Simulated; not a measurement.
Relativistic treatment of NbIr

```yaml
crystal:
  lattice:
    - [2.87823, 0.00000, 0.00000]
    - [0.00000, 2.87823, 0.00000]
    - [0.00000, 0.00000, 3.87415]
  atoms:
    - { symbol: Nb, position: [0.50000, 0.50000, 0.50000] }
    - { symbol: Ir, position: [0.00000, 0.00000, 0.00000] }
```

Atom numbers follow the list: Nb1, Ir2.

The conventional cell has a = 2.878 Å, b = 2.878 Å, c = 3.874 Å, α = 90.00°, β = 90.00°, γ = 90.00°. Nb (atom 1) has 8 Ir at 2.81 Å and 4 Nb at 2.88 Å as nearest neighbours. Ir (atom 2) is surrounded by 8 Nb at 2.81 Å and 4 Ir at 2.88 Å.

The cell is the one relaxed in the Materials Project (mp-1359), not relaxed further here; entries there can be hypothetical.

One fixed cell is solved with PBEsol by full-potential LAPW under different relativistic treatments. Pressure is positive in compression.

No spin–orbit coupling, which matters for the heavy atoms here.

Settings: a Γ-centred 14×14×11 k mesh, Fermi–Dirac smearing of 0.05 eV, basis error target 0.25 meV/atom, no spin polarisation.

| setting | P (GPa) | lowest level at Γ above −25 eV, from the valence-band top or, without a gap, the Fermi level (eV) |
| --- | --- | --- |
| scalar-relativistic | ? | -8.41 |
| non-relativistic | 7.23 | ? |

Task: Fill in "lowest level at Γ above −25 eV, from the valence-band top or, without a gap, the Fermi level (eV)" for the row "non-relativistic".

Result: -6.47.

Task: What belongs in the row "scalar-relativistic", column "P (GPa)"?

Result: -8.03.

Run times: of two timed runs behind this (inputs of 2 atoms), the shorter needed 1.7 min of wall time and the longer 2.6 min, on one thread of Arm Neoverse V1 or Arm Neoverse V2. Launch command: `dft run input.yaml --threads 1 --pin off --max-ram 2048MiB --backend cpu --events-out ev --progress --plain --runs-dir out`. The hosts were shared, so the times are rough. The program was a development build.
